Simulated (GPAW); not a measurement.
A run of GPAW 26.7.0 is set up as follows.

Contents of run.py:

```python
from ase.calculators.mixing import SumCalculator
from ase.filters import FrechetCellFilter
from ase.io import read, write
from ase.optimize import BFGS
from dftd3.ase import DFTD3
from gpaw import GPAW, PW

atoms = read('SnSe.xyz')

calc = GPAW(mode=PW(600),
            xc='RPBE',
            kpts={'size': (8, 8, 8), 'gamma': True},
            occupations={'name': 'fermi-dirac', 'width': 0.05},
            nbands=19,
            convergence={'density': 1e-05, 'forces': 0.0001},
            maxiter=150,
            txt='gpaw.txt')
atoms.calc = SumCalculator([calc, DFTD3(method='rpbe', damping='d3bj')])
opt = BFGS(FrechetCellFilter(atoms), trajectory='relax.traj', logfile='-')
done = opt.run(fmax=0.05, steps=60)
calc.write('gs.gpw')
write('result.traj', atoms)
print('Converged:', done)
print('Cell:', atoms.cell.cellpar().round(4))
print('Volume:', round(atoms.get_volume(), 4))
print(atoms.get_scaled_positions().round(5))
```

The input SnSe.xyz:

```xyz
2
Lattice="0.0000000000 3.0100000000 3.0100000000 3.0100000000 0.0000000000 3.0100000000 3.0100000000 3.0100000000 0.0000000000" Properties=species:S:1:pos:R:3 pbc="T T T"
Sn     0.0000000000      0.0000000000      0.0000000000
Se     3.0100000000      3.0100000000      3.0100000000
```

Potentials or basis: the program's PAW data sets (release 1.2.1) made for this functional, pw.

Launch:

```bash
$ OMP_NUM_THREADS=1 python run.py
```

Task: Estimate the space group after relaxing (to 0.05 Å).

Result: Fm-3m (No. 225).

Task: Estimate the band gap on the k mesh.

Result: 0.55 eV, indirect (least direct gap 0.64 eV).

Task: Estimate the dispersion energy per atom.

Result: -2.037 eV.

Final structure:
```yaml
crystal:
  lattice:
    - [0.00000, 2.81128, 2.81128]
    - [2.81128, 0.00000, 2.81128]
    - [2.81128, 2.81128, 0.00000]
  atoms:
    - { symbol: Sn, position: [0.00000, 0.00000, 0.00000] }
    - { symbol: Se, position: [0.50000, 0.50000, 0.50000] }
```

Caveat: the real-space grid changes only in steps as the cell moves; spin-orbit coupling is left out, which moves the levels of the heavy elements. A k mesh can miss the band edges.

The RPBE+D3(BJ) cell relaxation behind this (2 atoms in its input) took 94 s (wall time) on one thread of Arm Neoverse V1. The host was shared with other jobs.
